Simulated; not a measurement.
A plane-wave DFT run (scalar-relativistic PAW potentials unless the input names others): input and command.

```yaml
crystal:
  lattice:
    - [4.5854715599, 0.0, 0.0]
    - [-2.29273578, 3.9711348592, 0.0]
    - [0.0, 0.0, 6.5797601]
  atoms:
    - { symbol: Si, position: [0.16387298, 0.83612702, 0.83333333] }
    - { symbol: Si, position: [0.32774596, 0.16387298, 0.16666667] }
    - { symbol: Si, position: [0.83612702, 0.67225404, 0.5] }
    - { symbol: Si, position: [0.83612702, 0.16387298, 0.83333333] }
    - { symbol: Si, position: [0.67225404, 0.83612702, 0.16666667] }
    - { symbol: Si, position: [0.16387298, 0.32774596, 0.5] }
    - { symbol: Mo, position: [0.5, 0.0, 0.5] }
    - { symbol: Mo, position: [0.0, 0.5, 0.16666667] }
    - { symbol: Mo, position: [0.5, 0.5, 0.83333333] }
basis:
  ecutwfc: "520 ev"
kpoints:
  mp_grid: { grid: [12, 12, 6] }
hamiltonian:
  xc: pbe
scf:
  occupations: { method: gaussian, width: 0.01 }
  max_iter: 60
output:
  forces: true
  eigenvalues: true
  stress: true
```

```bash
dft run input.yaml --threads 2 --pin off --max-ram 5120MiB --backend cpu --events-out ev --progress --plain --runs-dir out
```

What will the program do with this input?

The program refuses it, because of a cutoff in the wrong unit (basis.ecutwfc: 420 → "520 ev"). With the sound run's settings it is accepted.

Abridged log:
```
Error: YAML parse error: error: line 17 column 12: unknown unit factor `ev` — a unit is read by its exact case: `eV` is a unit here, `ev` is not
  --> <input>:17:12
   |
15 |     - { symbol: Mo, position: [0.5, 0.5, 0.83333333] }
16 | basis:
17 |   ecutwfc: "520 ev"
   |            ^ unknown unit factor `ev` — a unit is read by its exact case: `eV` is a unit here, `ev` is not
18 | kpoints:
19 |   mp_grid: { grid: [12, 12, 6] }
   |
```